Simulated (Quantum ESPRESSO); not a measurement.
The system is AlAs.

```
CELL_PARAMETERS angstrom
0.00000 2.83040 2.83040
2.83040 0.00000 2.83040
2.83040 2.83040 0.00000
ATOMIC_POSITIONS crystal
As 0.75000 0.75000 0.75000
Al 0.00000 0.00000 0.00000
```

Base run:

```yaml
Program: Quantum ESPRESSO 7.5
Functional: PBE
Potentials_or_basis: PseudoDojo 0.4.1 SR PBE standard
Cutoff: 1143 eV
Density_cutoff: 4572 eV
k_mesh: 6 × 6 × 6
Occupations: fixed
Spin: no spin polarisation
```

Its results: band gap on the k mesh, mean-field level 1.44 eV, indirect (least direct gap 2.05 eV).

Question: The run is repeated on the same cell with these changes: functional from PBE to PBEsol; potentials or basis from PseudoDojo 0.4.1 SR PBE standard to PseudoDojo 0.4.1 SR PBEsol standard. What comes out?

Answer: Band gap on the k mesh, mean-field level 1.33 eV, indirect (least direct gap 1.95 eV).

A k mesh can miss the band edges.

Wall-clock times with 2 atoms in the input: PBE single point, 83 s; PBEsol single point, 92 s. They ran on one thread of Arm Neoverse V2. This isn't a like-for-like benchmark. The hosts were shared with other jobs, which can slow a run.
